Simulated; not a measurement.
Level of theory: DFT PBE, scalar-relativistic, plane waves, PAW.

Cutoff 420 eV; k points 10×10×10 on the computed 4-atom cell (Γ-centred); Gaussian smearing, width 0.10 eV; no spin polarisation.

```xyz
4
Lattice="4.1569 0.0000 0.0000 0.0000 4.1569 0.0000 0.0000 0.0000 4.1569" Properties=species:S:1:pos:R:3 pbc="T T T"
Ti    2.0785    2.0785    0.2250
Ti    2.0785    0.0000    2.0785
Ti    0.0000    2.0785    2.0785
Sn    0.0000    0.0000    0.0000
```

Is this geometry at equilibrium? Which atom feels the largest force?

It isn't. Atom 1 (Ti) feels (0.00, 0.00, -1.04) eV/Å, 1.042 eV/Å in size.

Give all forces and the stress.

```csv
atom,Fx,Fy,Fz
Ti1,0.000,0.000,-1.042
Ti2,0.000,0.000,0.374
Ti3,0.000,0.000,0.374
Sn4,0.000,0.000,0.293
```
Stress (GPa, compression positive):
```
1.48 0.00 0.00
0.00 1.48 0.00
0.00 0.00 2.35
```

Time and hardware: the PBE single point behind this (4 atoms in its input) took 23 s of wall time on one thread (processor not recorded). The program was a development build.
